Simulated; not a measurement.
# Point defect: Cu interstitial in InGa2N3

All numbers below come from DFT PBE, scalar-relativistic, plane waves, PAW. Run with 420 eV cutoff, 2×2×2 k-mesh, shifted by half a step, Gaussian smearing of 0.01 eV, collinear spin.

Host crystal, relaxed:

```yaml
crystal:
  lattice:
    - [5.01048, -2.89020, 0.00000]
    - [5.01048, 2.89020, 0.00000]
    - [0.00000, 0.00000, 5.39806]
  atoms:
    - { symbol: In, position: [0.32537, 0.67463, 0.98980] }
    - { symbol: In, position: [0.67463, 0.32537, 0.48980] }
    - { symbol: Ga, position: [0.00702, 0.33381, 0.99259] }
    - { symbol: Ga, position: [0.66619, 0.99298, 0.99259] }
    - { symbol: Ga, position: [0.99298, 0.66619, 0.49259] }
    - { symbol: Ga, position: [0.33381, 0.00702, 0.49259] }
    - { symbol: N, position: [0.02640, 0.33371, 0.35902] }
    - { symbol: N, position: [0.66629, 0.97360, 0.35902] }
    - { symbol: N, position: [0.97360, 0.66629, 0.85902] }
    - { symbol: N, position: [0.33371, 0.02640, 0.85902] }
    - { symbol: N, position: [0.30777, 0.69223, 0.39498] }
    - { symbol: N, position: [0.69223, 0.30777, 0.89498] }
```

Supercell of 48 atoms, rows in host cell vectors: 1 -1 -1; -1 1 -1; 1 1 0. Atoms relax at the host's cell, keeping the symmetry that the supercell leaves at the site. The cell is small, so energies carry finite-size errors of tenths of an eV. The host's Kohn–Sham gap is 0.87 eV. Atoms are taken from and returned to the elements' standard states.

The starting moments were lost, and the run ended without a moment.

Defect: Cu interstitial set at (0.000, 0.000, 0.167) of the host cell. In charge 0 some atom moved by up to 0.5 Å, so the relaxed defect can differ in kind from the start. Before relaxation its nearest neighbours are 1 In at 2.11 Å, 1 N at 2.16 Å, 2 Ga at 2.17 Å, 2 N at 2.26 Å, 1 N at 2.31 Å.

| charge | E_f at the valence band top (eV) | moment (μB) | largest move (Å) | atoms near the site |
| --- | --- | --- | --- | --- |
| 0 | 4.37 | 0.00 | 0.52 | 1 N at 2.06 Å, 2 N at 2.07 Å, 1 In at 2.41 Å, 2 Ga at 2.48 Å, 2 Ga at 2.49 Å, 1 In at 2.52 Å, 1 N at 2.59 Å |

Timing: 6 of the runs behind this needed 4 s to 6.6 min of wall time each (median 25 s), on 1 to 4 threads of AMD EPYC 7B13 (Zen 3) or Arm Neoverse V2 (where recorded). For example: PBE single point (48 atoms), 23 s on 4 threads; PBE relaxation (49 atoms), 6.6 min on 4 threads. Launch command of the longest: `dft run input.yaml --threads 4 --pin off --max-ram 10240MiB --backend cpu --events-out ev --progress --plain --runs-dir out`. This isn't a like-for-like benchmark. Some machines were shared, so the times are rough. The program was a development build.
